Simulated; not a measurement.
## YIn3: pressure against volume, fitted

```
CELL_PARAMETERS angstrom
4.60000 0.00000 0.00000
0.00000 4.60000 0.00000
0.00000 0.00000 4.60000
ATOMIC_POSITIONS crystal
Y 0.00000 0.00000 0.00000
In 0.00000 0.50000 0.50000
In 0.50000 0.00000 0.50000
In 0.50000 0.50000 0.00000
```

Atoms are numbered in the order listed.

The cell is COD entry 1539399, as deposited and not checked against the literature; nothing was relaxed.

Spin–orbit coupling is left out, though it moves levels of the heavy atoms by tenths of an eV or more.

Method: DFT, PBEsol, all-electron LAPW, scalar-relativistic.

Sampling and basis: a Γ-centred 8×8×8 k mesh, Fermi–Dirac smearing of 0.08 eV, basis error target 1 meV/atom, no spin polarisation.

The cell is scaled evenly. Fractional coordinates are held (clamped ions).

```tsv
V (Å³/atom)	P (GPa)
22.874	2.83
23.847	-0.06
24.091	-0.69
24.334	-1.28
24.577	-1.83
24.821	-2.36
25.307	-3.32
25.794	-4.18
```

**Question.** Fit a third-order Birch–Murnaghan curve to the pressures.

**Answer.** P = (3B0/2)(y^(7/2) − y^(5/2))[1 + (3/4)(B0′ − 4)(y − 1)] with y = (V0/V)^(2/3) fits within 0.01 GPa for V0 = 23.823 Å³/atom, B0 = 63.3 GPa and B0′ = 4.67.

**Question.** Predict the pressure at the withheld volume, 23.361 Å³/atom.

**Answer.** There y = 1.0132, so the fit gives 1.30 GPa; the run gave 1.30 GPa.

Timing: 9 timed runs behind this (inputs of 4 atoms) needed 42 to 65 s of wall time each (median 53 s), on one thread of Arm Neoverse V1 or Arm Neoverse V2. Launch command: `dft run input.yaml --threads 1 --pin off --max-ram 4096MiB --backend cpu --events-out ev --progress --plain --runs-dir out`. The hosts were shared, so the times are rough. The program was a development build.
